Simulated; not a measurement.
ZrTiN2 under changes of volume

One of the cells (11.124 Å³/atom); the others are scaled copies at fixed shape and fractional positions:

```xyz
4
Lattice="3.1587 0.0000 0.0000 0.0000 3.1587 0.0000 0.0000 0.0000 4.4597" Properties=species:S:1:pos:R:3 pbc="T T T"
Zr    0.0000    0.0000    0.0000
Ti    1.5794    1.5794    2.2298
N     1.5794    1.5794    0.0000
N     0.0000    0.0000    2.2298
```

The cell comes from a database or a generator and needn't be the stable form of this composition.

- Program: an electronic-structure code
- Functional: LDA
- Potentials or basis: built-in PAW
- Cutoff: 420 eV (not typed: the program's choice for these potentials)
- k mesh: 8 × 8 × 6
- Occupations: fermi-dirac, width 0.05 eV
- Spin: no spin polarisation

```tsv
volume (Å³/atom)	energy over the lowest point (meV/atom)	pressure (GPa)
10.457	0.00	0.6
10.679	3.36	-5.3
10.902	14.53	-10.6
11.124	32.63	-15.3
11.347	57.01	-19.6
11.569	?	?
11.792	121.85	-26.8
```

What does the run at 11.569 Å³/atom give?

Energy over the lowest point 86.94 meV/atom; pressure -23.4 GPa.

Worked out: A Birch-Murnaghan fit of order 3 (a polynomial in V^(-2/3)) to the other rows has its minimum at 10.48 Å³/atom with B0 = V·E''(V) = 292 GPa and B' = 4.3 at fixed shape and positions, which overstates the stiffness. It gives 86.87 meV/atom at 11.569 Å³/atom, against the run's 86.94, and -dE/dV = -23.4 GPa, against -23.4.

Energies are extrapolated to zero smearing.

Caveats: the PAW data sets come from PBE, with cores solved anew for the run's functional, which leaves a small shift of forces and pressure.

Cost: 7 timed runs behind this (LDA single point; inputs of 4 atoms) needed 1.8 to 2.7 s of wall time each (median 2.1 s), on 2 threads of Arm Neoverse V1. Launch command: `dft run input.yaml --threads 2 --pin off --max-ram 5632MiB --backend cpu --events-out ev --progress --plain --runs-dir out`. The hosts were shared, so the times are rough. The program was a development build.
